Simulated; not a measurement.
Runs of the program on CdTe. The structure is cubic, space group F-43m (No. 216). The conventional cell has a = 6.410 Å, b = 6.410 Å, c = 6.410 Å, α = 90.00°, β = 90.00°, γ = 90.00°. Around Te (site symmetry -43m) lie 4 Cd at 2.78 Å. Around Cd (site symmetry -43m) lie 4 Te at 2.78 Å.

```tsv
task	level	potentials or basis	spin	cell	k mesh	cutoff (eV)	smearing	scf convergence dr2 threshold	basis error allowed	other keys	mesh quality	gap on the mesh (eV)	pressure (GPa)
relaxation of the atoms	BLYP+D3(BJ)+ATM	all-electron LAPW, scalar-relativistic	off	atoms relaxed from: cell strained at random	5 × 5 × 5	-	fermi-dirac 0.025 eV	1e-06	0.0005 eV/atom	scf.convergence.dr2_threshold = 1e-06	not flagged	0.70	2.4
relaxation of the atoms	BLYP+D4	all-electron LAPW, scalar-relativistic	off	atoms relaxed from: atoms moved at random, drawn with an rms of 0.02 Å	5 × 5 × 5	-	fermi-dirac 0.025 eV	-	0.0005 eV/atom	-	not flagged	0.77	3.0
single point	PBE	all-electron LAPW, scalar-relativistic	off	as given	3 × 3 × 3	240	fermi-dirac 0.02 eV	-	0.002 eV/atom	-	coarse	0.84	(a)
single point	PBE	all-electron LAPW, scalar-relativistic	off	as given	4 × 4 × 4	229	fermi-dirac 0.04 eV	-	0.003 eV/atom	-	coarse	0.86	4.5
atomic charges	revPBE	all-electron LAPW, relativistic spinors	SOC, no magnetisation	as given	5 × 5 × 5	260	fixed	-	0.001 eV/atom	-	not flagged	(b)	5.6
```

Problem. Estimate the missing entries.

Solution. (a) 5.2; (b) 0.71.

Caveats: some runs use coarse meshes; spin-orbit coupling is left out, which moves the levels of the heavy elements (some runs); an odd mesh through Γ misses points on the zone boundary, where band edges often lie (some runs); the thresholds are loose for stress (some runs).

A k mesh can miss the band edges, and rows without SOC leave out spin-orbit coupling on Cd, Te.

The runs don't all hold the same shells in valence.

Timing: 5 timed runs behind this (inputs of 2 atoms) took 3.4 to 65 s of wall time each (median 23 s), on one thread of AMD EPYC 9R45 (Zen 5) or Intel Xeon Platinum 8488C (Sapphire Rapids). For example: PBE single point (2 runs), 3.4 to 3.5 s each; BLYP+D4 relaxation, 30 s. Launch command: `dft run input.yaml --threads 1 --pin off --max-ram 2560MiB --backend cpu --events-out ev --progress --plain --runs-dir out`. Each time covers all that its run computed. The hosts were shared with other jobs. The program was a development build.
